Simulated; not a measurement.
SrO: input, output and frames of a trajectory

Method: DFT PBEsol, scalar-relativistic, plane waves, PAW. The runs took a 420 eV cutoff, a shifted (0.5, 0.5, 0.5 steps) 2×2×2 mesh and Fermi–Dirac smearing (0.069 eV). The mesh is coarse. No spin polarisation.

16 atoms, starting at 1.02 times the perfect crystal's volume (space group Fm-3m, the cell as given, not relaxed at this level); Langevin thermostat at 800 K (friction 0.02 fs⁻¹), fixed cell; 30 steps of 8 fs. The run is short and not equilibrated. The time step is too long for these atoms, so the motion is inaccurate.

The run converged.

Time: 67 s on 4 threads of Arm Neoverse V2, on a shared host, peak memory 0.71 GiB.

Command:
```bash
dft run input.yaml --threads 4 --pin off --max-ram 5120MiB --backend cpu --events-out ev --progress --plain --runs-dir out
```

Input:
```yaml
crystal:
  lattice:
    - [5.1736380781, 0.0, -5.1736380781]
    - [0.0, 5.1736380781, -5.1736380781]
    - [5.1736380781, 5.1736380781, 0.0]
  atoms:
    - { symbol: Sr, position: [0.5, 0.5, 0.0] }
    - { symbol: Sr, position: [0.5, 0.5, 0.5] }
    - { symbol: Sr, position: [0.5, 0.0, 0.0] }
    - { symbol: Sr, position: [0.5, 0.0, 0.5] }
    - { symbol: Sr, position: [0.0, 0.5, 0.0] }
    - { symbol: Sr, position: [0.0, 0.5, 0.5] }
    - { symbol: Sr, position: [0.0, 0.0, 0.0] }
    - { symbol: Sr, position: [0.0, 0.0, 0.5] }
    - { symbol: O, position: [0.25, 0.25, 0.75] }
    - { symbol: O, position: [0.25, 0.25, 0.25] }
    - { symbol: O, position: [0.25, 0.75, 0.75] }
    - { symbol: O, position: [0.25, 0.75, 0.25] }
    - { symbol: O, position: [0.75, 0.25, 0.75] }
    - { symbol: O, position: [0.75, 0.25, 0.25] }
    - { symbol: O, position: [0.75, 0.75, 0.75] }
    - { symbol: O, position: [0.75, 0.75, 0.25] }
basis:
  ecutwfc: 420
kpoints:
  mp_grid: { grid: [2, 2, 2], shift: [0.5, 0.5, 0.5] }
hamiltonian:
  xc: pbesol
scf:
  occupations: { method: fermi_dirac, width: 0.0689 }
  lower_state_search: "off"
  convergence: { dr2_threshold: 1.0e-07 }
output:
  forces: true
  stress: true
md:
  timestep: 8.0
  n_steps: 30
  ensemble: nvt_langevin
  temperature: 800.0
  initial_velocities: maxwell_boltzmann
  seed: 49460
  friction: 0.02
```

Output (its end):
```
...
md step    30: t =   240.00 fs T =   908.4 K  F+E_penalty+E_count = -32447.51674404 eV  E_kin = 1.878677 eV  P_inst = -0.4862 GPa (10 SCF iters)
SCF converged after 10 iterations
Free energy (F): -32447.516744 eV
Harris-Foulkes:  -32447.516744 eV  (|F-HF|=1.15e-9)
Internal energy: -32447.516744 eV  (E = F + TS)
E sigma→0 (E₀):  -32447.516744 eV
Fermi energy:    9.406118 eV
--- Per-component energies (eV) ---
  E_band       = -506.674993
  E_kinetic    = 3373.330981
  E_local      = -7041.419920  (includes V_loc(G=0)·N_el)
  E_nonlocal   = 2014.053071
  E_hartree    = 1910.311346
  E_xc         = -1970.491315
  E_vxc        = -2059.120841  (∫ρ·V_xc dr)
  E_paw        = -22370.975638  (= ΣΔE_a)
  E_vpaw       = -614.160089  (= ΣTr[D̂ρ^β])
  E_aug_tail   = 0.019137  (compensation charges beyond the density's cutoff)
  E_ewald      = -8363.701489
  E_core_change = 1.357083  (= ΣΔE_core)
  E_smearing   = -0.000000  (= −TS)
  E_closure    = 0.000000  (closes the sum)
  Σ components = -32447.516744   (vs F -32447.516744, Δ=0.00e0)
--- Forces (eV/Å), atoms counted from 1 ---
  atom   1  Sr    -0.52307827     0.67639663     0.14713890
  atom   2  Sr     2.47243355    -0.62389984     0.63290280
  atom   3  Sr    -0.25423114    -0.23188966    -0.94718354
  atom   4  Sr    -0.03720597    -0.29585186    -0.79339726
  atom   5  Sr     0.61017105    -0.28017470     0.38354994
  atom   6  Sr     0.28221213    -0.77833456     0.11648998
  atom   7  Sr    -0.30456032     0.04071296    -0.23008706
  atom   8  Sr    -0.73573222     0.95487986     0.54779658
  atom   9  O     -0.60157818     0.15554815     0.25784667
  atom  10  O     -0.00863690     0.04003134     0.53179574
  atom  11  O     -0.75720733     0.17947768     1.15382434
  atom  12  O     -1.29273675     0.82287855    -0.04189791
  atom  13  O      0.66931934    -0.37630673    -0.05948333
  atom  14  O     -0.10353400    -0.63362087    -0.36433899
  atom  15  O      0.44682172     0.78004376    -0.46723999
  atom  16  O      0.13754698    -0.42989336    -0.86772350
  max |Σ_I F_I| component: 6.64e-6 eV/Å
--- Stress (GPa, compression-positive) ---
       -0.753811       0.632583       0.231775
        0.632583      -1.358209       0.051507
        0.231775       0.051507      -1.520246
  P = ⅓ Tr σ = -1.2108 GPa (-12.108 kbar)
--- MD trajectory: 30 steps, t = 0.0 → 240.0 fs ---
  final state: T = 908.4 K   F+E_penalty+E_count = -32447.51674404 eV   E_kin = 1.878677 eV
```

Frames along the run (Å, eV/Å; dE is the potential energy from the first frame):

```xyz
16
Lattice="5.174 0.000 -5.174 0.000 5.174 -5.174 5.174 5.174 0.000" Properties=species:S:1:pos:R:3:forces:R:3 pbc="T T T" time_fs=0.00 dE_eV=0.0000 T_K=750
Sr    2.587    2.587   -5.174    0.000    0.000    0.000
Sr    5.174    5.174   -5.174    0.000    0.000    0.000
Sr    2.587    0.000   -2.587    0.000    0.000    0.000
Sr    5.174    2.587   -2.587    0.000    0.000    0.000
Sr    0.000    2.587   -2.587    0.000    0.000    0.000
Sr    2.587    5.174   -2.587    0.000    0.000    0.000
Sr    0.000    0.000    0.000    0.000    0.000    0.000
Sr    2.587    2.587    0.000    0.000    0.000    0.000
O     5.174    5.174   -2.587    0.000    0.000    0.000
O     2.587    2.587   -2.587    0.000    0.000    0.000
O     5.174    7.760   -5.174    0.000    0.000    0.000
O     2.587    5.174   -5.174    0.000    0.000    0.000
O     7.760    5.174   -5.174    0.000    0.000    0.000
O     5.174    2.587   -5.174    0.000    0.000    0.000
O     7.760    7.760   -7.760    0.000    0.000    0.000
O     5.174    5.174   -7.760    0.000    0.000    0.000
16
Lattice="5.174 0.000 -5.174 0.000 5.174 -5.174 5.174 5.174 0.000" Properties=species:S:1:pos:R:3:forces:R:3 pbc="T T T" time_fs=16.00 dE_eV=0.5988 T_K=612
Sr    2.591    2.531   -5.187   -0.237    0.461    0.339
Sr    5.144    5.157   -5.207   -0.071   -0.053    0.204
Sr    2.585   -0.035   -2.602    0.078    0.035    0.087
Sr    5.211    2.575   -2.538   -0.435    0.127   -0.085
Sr    0.025    2.605   -2.605   -0.003    0.098   -0.195
Sr    2.568    5.203   -2.581    0.105   -0.371   -0.164
Sr   -0.009    0.038   -0.083    0.164   -0.281    0.919
Sr    2.531    2.602   -0.040    0.232   -0.388    0.105
O     5.292    5.232   -2.415   -0.120   -0.295   -1.021
O     2.598    2.657   -2.594    0.161   -0.581    0.056
O     5.181    7.907   -5.043   -0.142   -0.751   -0.801
O     2.584    5.183   -5.043    0.222   -0.063   -0.666
O     7.688    4.968   -5.158    0.009    0.969    0.268
O     5.040    2.578   -5.341    0.369    0.263    0.807
O     7.638    7.682   -7.707    0.292    0.498   -0.115
O     5.276    5.175   -7.728   -0.622    0.332    0.262
16
Lattice="5.174 0.000 -5.174 0.000 5.174 -5.174 5.174 5.174 0.000" Properties=species:S:1:pos:R:3:forces:R:3 pbc="T T T" time_fs=40.00 dE_eV=1.3551 T_K=495
Sr    2.557    2.537   -5.211   -0.418    0.537    0.138
Sr    5.083    5.165   -5.242    0.212   -0.037    0.436
Sr    2.581   -0.057   -2.591    0.531   -0.336   -0.243
Sr    5.201    2.577   -2.549   -0.407    0.278    0.049
Sr    0.049    2.594   -2.637   -0.410    0.278   -0.796
Sr    2.541    5.139   -2.606   -0.161    0.425   -0.113
Sr   -0.076    0.081   -0.151    0.255   -0.562    0.888
Sr    2.414    2.608   -0.148    0.591   -0.842    0.939
O     5.459    5.235   -2.512   -1.102    0.060   -0.368
O     2.609    2.718   -2.526   -0.043   -0.823   -0.561
O     5.200    8.052   -5.096   -0.145   -0.981   -0.588
O     2.629    5.123   -5.010   -0.222    0.053   -0.820
O     7.605    4.846   -5.174    0.410    1.874    0.194
O     4.955    2.650   -5.477    0.476   -0.151    1.068
O     7.547    7.676   -7.745    0.791    0.296    0.097
O     5.228    5.279   -7.657   -0.358   -0.070   -0.319
16
Lattice="5.174 0.000 -5.174 0.000 5.174 -5.174 5.174 5.174 0.000" Properties=species:S:1:pos:R:3:forces:R:3 pbc="T T T" time_fs=56.00 dE_eV=1.1398 T_K=896
Sr    2.480    2.572   -5.215    0.083   -0.036   -0.188
Sr    5.010    5.211   -5.230    1.057   -0.095    0.204
Sr    2.605   -0.113   -2.585    0.028   -0.170   -0.497
Sr    5.124    2.582   -2.560    0.329    0.065   -0.343
Sr    0.071    2.531   -2.610   -0.748    0.673   -0.792
Sr    2.540    5.084   -2.643   -0.397    0.929   -0.050
Sr   -0.139    0.083   -0.157    0.283   -0.511    0.582
Sr    2.388    2.607   -0.174    0.472    0.040    1.437
O     5.403    5.291   -2.765   -0.846   -0.156    0.918
O     2.577    2.636   -2.530   -0.060   -0.393   -0.596
O     5.210    8.013   -5.260   -0.418   -0.377    0.105
O     2.662    5.064   -5.132   -0.956    0.393   -0.381
O     7.623    5.020   -5.227    0.841    0.624    0.016
O     5.018    2.731   -5.377    0.199   -0.803    0.368
O     7.557    7.740   -7.816    0.677   -0.025    0.111
O     5.278    5.276   -7.641   -0.543   -0.160   -0.894
16
Lattice="5.174 0.000 -5.174 0.000 5.174 -5.174 5.174 5.174 0.000" Properties=species:S:1:pos:R:3:forces:R:3 pbc="T T T" time_fs=72.00 dE_eV=1.2152 T_K=653
Sr    2.415    2.588   -5.253    0.218   -0.274    0.219
Sr    4.956    5.219   -5.227    0.998   -0.234   -0.295
Sr    2.632   -0.212   -2.567   -0.443    1.100   -0.919
Sr    5.079    2.552   -2.551    0.246    0.225   -0.912
Sr    0.098    2.494   -2.591   -1.004    0.896   -0.673
Sr    2.520    5.093   -2.674   -0.150    0.632   -0.100
Sr   -0.199    0.108   -0.132    0.631   -0.375    0.633
Sr    2.399    2.602   -0.148    0.494    0.254    1.050
O     5.191    5.368   -2.937   -0.269   -0.687    1.503
O     2.457    2.554   -2.620    0.591    0.206    0.003
O     5.128    8.026   -5.332   -0.274   -0.546    0.259
O     2.527    5.077   -5.253   -0.218    0.500    0.035
O     7.746    5.190   -5.190    0.000   -0.050   -0.416
O     5.129    2.746   -5.216   -0.249   -0.550   -0.300
O     7.628    7.850   -7.840    0.190   -0.908    0.133
O     5.310    5.286   -7.791   -0.762   -0.191   -0.218
16
Lattice="5.174 0.000 -5.174 0.000 5.174 -5.174 5.174 5.174 0.000" Properties=species:S:1:pos:R:3:forces:R:3 pbc="T T T" time_fs=96.00 dE_eV=1.3215 T_K=724
Sr    2.410    2.594   -5.376    0.261   -0.460    1.662
Sr    4.987    5.250   -5.236    0.629   -0.554    0.580
Sr    2.633   -0.237   -2.585   -0.635    1.685   -0.850
Sr    5.137    2.474   -2.539   -0.999    0.814   -1.142
Sr    0.047    2.499   -2.536   -0.068    0.923   -0.625
Sr    2.485    5.150   -2.701    0.476   -0.582    0.149
Sr   -0.168    0.114   -0.010    0.274   -0.759   -0.299
Sr    2.413    2.581   -0.034    0.629    0.441   -0.198
O     4.997    5.430   -2.790    0.212   -1.082    0.301
O     2.427    2.594   -2.808    0.405   -0.165    0.651
O     5.036    7.905   -5.384   -0.014   -0.551    0.602
O     2.446    5.002   -5.286    0.300    0.884   -0.135
O     7.791    5.097   -5.264   -0.614    0.111   -0.001
O     5.163    2.691   -5.101   -0.227   -0.207   -0.601
O     7.607    7.816   -7.789    0.172   -0.699   -0.449
O     5.234    5.160   -7.865   -0.802    0.200    0.357
16
Lattice="5.174 0.000 -5.174 0.000 5.174 -5.174 5.174 5.174 0.000" Properties=species:S:1:pos:R:3:forces:R:3 pbc="T T T" time_fs=112.00 dE_eV=1.1164 T_K=644
Sr    2.444    2.550   -5.393    0.160    0.046    1.756
Sr    5.063    5.229   -5.210    0.211   -0.493    0.251
Sr    2.596   -0.174   -2.627   -0.638    0.946   -0.243
Sr    5.134    2.493   -2.580   -1.544    0.800   -0.501
Sr   -0.020    2.512   -2.522    0.457    0.534   -0.637
Sr    2.498    5.157   -2.753    0.261   -0.885    0.560
Sr   -0.114    0.104    0.057   -0.235   -1.044   -0.897
Sr    2.433    2.554    0.008    0.518    0.330   -0.634
O     4.965    5.347   -2.640    0.442   -0.462   -0.172
O     2.530    2.695   -2.851   -0.392   -0.688    0.706
O     5.097    7.801   -5.388   -0.341   -0.416    0.764
O     2.449    5.067   -5.289    0.177    0.609   -0.123
O     7.706    4.942   -5.255   -0.327    0.630    0.234
O     4.993    2.634   -5.179    0.563   -0.183   -0.374
O     7.487    7.738   -7.742    0.897   -0.023   -1.022
O     5.087    5.087   -7.847   -0.210    0.300    0.332
16
Lattice="5.174 0.000 -5.174 0.000 5.174 -5.174 5.174 5.174 0.000" Properties=species:S:1:pos:R:3:forces:R:3 pbc="T T T" time_fs=128.00 dE_eV=1.0734 T_K=748
Sr    2.489    2.527   -5.360   -0.696    0.179    1.051
Sr    5.107    5.180   -5.152   -0.294   -0.063   -0.256
Sr    2.560   -0.123   -2.650   -0.994    0.713    0.299
Sr    5.122    2.491   -2.625   -1.499    0.574    0.397
Sr   -0.053    2.548   -2.498    0.398   -0.044   -0.955
Sr    2.551    5.138   -2.794   -0.035   -0.658    0.836
Sr   -0.109    0.072    0.068   -0.218   -1.084   -0.855
Sr    2.460    2.574    0.021    0.722   -0.165   -0.822
O     4.944    5.170   -2.582    0.425    0.144   -0.028
O     2.585    2.672   -2.754   -0.705   -0.452    0.180
O     5.047    7.677   -5.296   -0.013    0.153    0.380
O     2.513    5.222   -5.266   -0.486   -0.239    0.136
O     7.565    4.917   -5.197    0.297    1.040    0.004
O     4.841    2.551   -5.291    1.053   -0.230    0.335
O     7.454    7.732   -7.791    0.976   -0.187   -0.393
O     4.862    5.023   -7.755    1.068    0.318   -0.309
16
Lattice="5.174 0.000 -5.174 0.000 5.174 -5.174 5.174 5.174 0.000" Properties=species:S:1:pos:R:3:forces:R:3 pbc="T T T" time_fs=144.00 dE_eV=1.3052 T_K=664
Sr    2.508    2.491   -5.323   -1.173    0.073    0.372
Sr    5.057    5.142   -5.089   -0.446    0.521   -0.606
Sr    2.506   -0.046   -2.667   -0.929    0.470    0.527
Sr    5.100    2.522   -2.645   -0.909    0.158    0.806
Sr   -0.064    2.574   -2.480   -0.105   -0.085   -1.220
Sr    2.551    5.098   -2.808   -0.098    0.154    1.119
Sr   -0.093    0.061    0.074   -0.248   -1.014   -0.648
Sr    2.439    2.640   -0.017    0.864    0.008   -0.460
O     4.953    5.102   -2.550    0.252    0.241    0.098
O     2.621    2.683   -2.613   -0.923   -0.251   -0.424
O     4.892    7.626   -5.174    0.758    0.515    0.080
O     2.528    5.398   -5.161   -0.842   -0.966   -0.221
O     7.457    5.165   -5.153    0.685    0.387   -0.250
O     4.814    2.495   -5.267    0.919    0.018    0.369
O     7.477    7.850   -7.931    0.560   -0.490    0.739
O     4.760    5.012   -7.752    1.636    0.262   -0.281
16
Lattice="5.174 0.000 -5.174 0.000 5.174 -5.174 5.174 5.174 0.000" Properties=species:S:1:pos:R:3:forces:R:3 pbc="T T T" time_fs=168.00 dE_eV=1.6055 T_K=585
Sr    2.486    2.431   -5.304   -0.726    2.826    0.170
Sr    4.958    5.143   -5.023   -0.328    1.090   -0.952
Sr    2.403    0.022   -2.657    0.393    0.427    0.662
Sr    5.084    2.602   -2.653   -0.674   -0.554    0.857
Sr   -0.125    2.574   -2.426   -0.399    0.310   -1.748
Sr    2.470    5.054   -2.735   -0.395    0.758    0.470
Sr   -0.103    0.084    0.061   -0.062   -1.163   -0.055
Sr    2.370    2.721   -0.068    1.062   -0.696    0.487
O     4.947    5.203   -2.552    0.060   -0.196    0.175
O     2.534    2.663   -2.544   -0.531   -0.010   -0.320
O     4.775    7.604   -4.984    0.700    0.541   -0.412
O     2.395    5.327   -5.110   -0.253   -0.289   -0.270
O     7.460    5.531   -5.151    0.049   -3.142   -0.085
O     4.951    2.463   -5.199    0.139    0.613    0.376
O     7.459    7.972   -7.903    0.339   -0.524    0.539
O     4.867    5.148   -7.787    0.625    0.008    0.106
16
Lattice="5.174 0.000 -5.174 0.000 5.174 -5.174 5.174 5.174 0.000" Properties=species:S:1:pos:R:3:forces:R:3 pbc="T T T" time_fs=184.00 dE_eV=0.8461 T_K=728
Sr    2.447    2.427   -5.269   -0.905    1.088    0.236
Sr    4.873    5.189   -5.042    0.200    0.640   -0.953
Sr    2.380    0.044   -2.643    0.322   -0.049    0.431
Sr    5.054    2.622   -2.642   -0.202   -0.321    0.965
Sr   -0.191    2.562   -2.408   -0.317    0.454   -1.296
Sr    2.418    5.063   -2.713   -0.328    0.741    0.551
Sr   -0.096    0.081    0.094   -0.354   -0.932   -0.190
Sr    2.364    2.716   -0.078    0.676   -0.303    0.582
O     5.021    5.259   -2.577   -0.222   -0.416    0.340
O     2.348    2.669   -2.565    0.165   -0.267   -0.172
O     4.782    7.643   -4.969    0.483    0.592   -0.434
O     2.327    5.221   -5.221   -0.008   -0.017    0.091
O     7.473    5.311   -5.282    0.271   -0.921    0.247
O     4.902    2.593   -5.052    0.169   -0.132   -0.212
O     7.529    7.886   -7.782   -0.053   -0.213    0.113
O     4.962    5.211   -7.706    0.103    0.055   -0.299
16
Lattice="5.174 0.000 -5.174 0.000 5.174 -5.174 5.174 5.174 0.000" Properties=species:S:1:pos:R:3:forces:R:3 pbc="T T T" time_fs=200.00 dE_eV=0.9855 T_K=899
Sr    2.394    2.398   -5.225   -0.227    0.476    0.342
Sr    4.779    5.243   -5.078    0.698   -0.290   -0.457
Sr    2.378    0.044   -2.610    0.024   -0.403    0.175
Sr    5.038    2.631   -2.578   -0.053    0.071    0.564
Sr   -0.221    2.558   -2.466   -0.226    0.377   -0.340
Sr    2.366    5.100   -2.668    0.135    0.202    0.729
Sr   -0.044    0.035    0.126   -1.019   -0.531   -0.417
Sr    2.369    2.696   -0.079   -0.217   -0.476    0.436
O     5.069    5.232   -2.478   -0.226   -0.118   -0.123
O     2.237    2.635   -2.590    0.558   -0.409   -0.202
O     4.725    7.726   -4.985    0.983    0.155   -0.261
O     2.275    5.108   -5.254    0.573   -0.002    0.193
O     7.540    4.969   -5.305    0.121    1.573    0.556
O     4.927    2.723   -4.951   -0.284   -0.657   -0.515
O     7.564    7.797   -7.621   -0.159   -0.081   -0.292
O     5.123    5.237   -7.621   -0.682    0.113   -0.389
16
Lattice="5.174 0.000 -5.174 0.000 5.174 -5.174 5.174 5.174 0.000" Properties=species:S:1:pos:R:3:forces:R:3 pbc="T T T" time_fs=224.00 dE_eV=1.2719 T_K=851
Sr    2.419    2.374   -5.123   -0.204    0.261    0.457
Sr    4.645    5.268   -5.119    1.848   -0.672    0.160
Sr    2.392    0.009   -2.468   -0.211   -0.233   -0.959
Sr    5.041    2.723   -2.499   -0.016   -0.217   -0.290
Sr   -0.277    2.618   -2.553    0.385   -0.061    0.260
Sr    2.280    5.169   -2.542    0.420   -0.424    0.676
Sr   -0.023    0.003    0.094   -1.358   -0.116   -0.148
Sr    2.388    2.612   -0.085   -0.531    0.745    0.357
O     5.122    5.226   -2.403   -0.469    0.297   -0.305
O     2.274    2.566   -2.567    0.279   -0.213    0.280
O     4.962    7.844   -5.225   -0.270   -0.345    0.755
O     2.277    4.932   -5.186    0.592    0.657    0.294
O     7.563    4.929   -5.135    0.296    0.886    0.200
O     4.979    2.826   -4.988   -0.111   -0.817   -0.468
O     7.566    7.606   -7.505    0.198    0.375   -0.923
O     5.093    5.243   -7.581   -0.847   -0.123   -0.346
16
Lattice="5.174 0.000 -5.174 0.000 5.174 -5.174 5.174 5.174 0.000" Properties=species:S:1:pos:R:3:forces:R:3 pbc="T T T" time_fs=240.00 dE_eV=1.3444 T_K=908
Sr    2.514    2.351   -5.060   -0.523    0.676    0.147
Sr    4.666    5.268   -5.127    2.472   -0.624    0.633
Sr    2.378    0.016   -2.420   -0.254   -0.232   -0.947
Sr    5.044    2.741   -2.468   -0.037   -0.296   -0.793
Sr   -0.315    2.603   -2.568    0.610   -0.280    0.384
Sr    2.222    5.204   -2.438    0.282   -0.778    0.116
Sr   -0.086   -0.030    0.128   -0.305    0.041   -0.230
Sr    2.410    2.565   -0.085   -0.736    0.955    0.548
O     5.112    5.255   -2.447   -0.602    0.156    0.258
O     2.367    2.523   -2.567   -0.009    0.040    0.532
O     5.114    7.783   -5.289   -0.757    0.179    1.154
O     2.448    4.893   -5.041   -1.293    0.823   -0.042
O     7.526    5.084   -5.055    0.669   -0.376   -0.059
O     5.078    2.696   -5.078   -0.104   -0.634   -0.364
O     7.539    7.533   -7.621    0.447    0.780   -0.467
O     4.888    5.279   -7.522    0.138   -0.430   -0.868
```